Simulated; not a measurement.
Structure: K4ZnP2 (started from an entry of an open crystallographic database), at its r2SCAN minimum. Space group R-3m (No. 166), trigonal; a = 5.634 Å, c = 26.096 Å in the conventional setting, 34.15 Å³ an atom. Around K lie 3 P at 3.36 Å and 3 Zn at 3.52 Å; around K lie 4 P at 3.24–3.42 Å; around Zn lie 2 P at 2.19 Å and 6 K at 3.52 Å; around P lie 1 Zn at 2.19 Å and 7 K at 3.24–3.42 Å.

```yaml
crystal:
  lattice:
    - [2.81678, 1.62627, 8.69858]
    - [-2.81678, 1.62627, 8.69858]
    - [0.00000, -3.25253, 8.69858]
  atoms:
    - { symbol: K, position: [0.38463, 0.38463, 0.38463] }
    - { symbol: K, position: [0.61537, 0.61537, 0.61537] }
    - { symbol: K, position: [0.20840, 0.20840, 0.20840] }
    - { symbol: K, position: [0.79160, 0.79160, 0.79160] }
    - { symbol: Zn, position: [0.00000, 0.00000, 0.00000] }
    - { symbol: P, position: [0.08410, 0.08410, 0.08410] }
    - { symbol: P, position: [0.91590, 0.91590, 0.91590] }
```

4 runs of the program on this cell differ in the functional (and in the settings that go with it). Levels are in eV from each run's valence top; v1 is the last filled band, c1 the first empty one.

Run A, mean stress +0.3 GPa (compression positive):
```
point     v5     v3     v1    c1    c2    c3
    Γ  -0.98  -0.80  -0.07  1.63  3.97  3.97
    T  -1.39  -0.76  -0.12  2.61  3.01  3.99
   H₂  -1.25  -0.98  -0.30  2.93  3.01  3.39
    L  -1.59  -0.69  -0.03  2.47  3.23  3.95
   S₀  -1.28  -0.96  -0.29  2.87  3.04  3.42
    F  -1.60  -0.70   0.00  2.93  2.96  3.64
```

Run B, mean stress 0.0 GPa (compression positive):
```
point     v5     v3     v1    c1    c2    c3
    Γ  -0.99  -0.79  -0.07  1.34  3.42  3.42
    T  -1.38  -0.75  -0.13  2.36  2.64  3.44
   H₂  -1.18  -0.96  -0.26  2.46  2.58  2.91
    L  -1.49  -0.68  -0.02  2.02  2.89  3.41
   S₀  -1.22  -0.95  -0.26  2.41  2.61  2.94
    F  -1.51  -0.67   0.00  2.51  2.53  3.13
```

Run C, mean stress +0.3 GPa (compression positive):
```
point     v5     v3     v1    c1    c2    c3
    Γ  -0.97  -0.81  -0.07  2.27  4.68  4.68
    T  -1.41  -0.78  -0.12  3.29  3.67  4.70
   H₂  -1.28  -1.00  -0.31  3.62  3.70  4.08
    L  -1.64  -0.71  -0.03  3.14  3.91  4.66
   S₀  -1.31  -0.97  -0.30  3.55  3.74  4.11
    F  -1.65  -0.72   0.00  3.63  3.64  4.35
```

Run D, mean stress +0.6 GPa (compression positive):
```
point     v5     v3     v1    c1    c2    c3
    Γ  -0.95  -0.75  -0.07  1.00  3.16  3.16
    T  -1.35  -0.71  -0.12  1.99  2.32  3.16
   H₂  -1.16  -0.93  -0.28  2.25  2.33  2.67
    L  -1.48  -0.63  -0.02  1.84  2.53  3.15
   S₀  -1.20  -0.92  -0.27  2.20  2.36  2.70
    F  -1.50  -0.65   0.00  2.26  2.31  2.88
```

Problem. Match the runs to PBE, r2SCAN, HSE06, PBE0.

Solution. A is HSE06, B is r2SCAN, C is PBE0, D is PBE. In order of the gap: PBE 1.00, r2SCAN 1.34, HSE06 1.63, PBE0 2.27 eV.

Spin-unpolarised throughout; all numbers are computed.

The program warns that its thresholds are loose for a hybrid's stress.

Wall times with 7 atoms in the input: PBE band structure, 9.3 s on 2 threads; r2SCAN single point, 14 s on 2 threads; PBE relaxation, 23 s on 2 threads; r2SCAN relaxation, 48 s on 2 threads; HSE06 single point, 80 s on one NVIDIA H100 GPU, with 2 threads; PBE0 single point, 85 s on one NVIDIA H100 GPU, with 2 threads. They ran on 2 threads of AMD EPYC 7R13 (Zen 3), plus one NVIDIA H100 GPU for 2 of the runs. The times give a sense of scale, and aren't a controlled comparison. The hosts were shared with other jobs. The program was a development build.
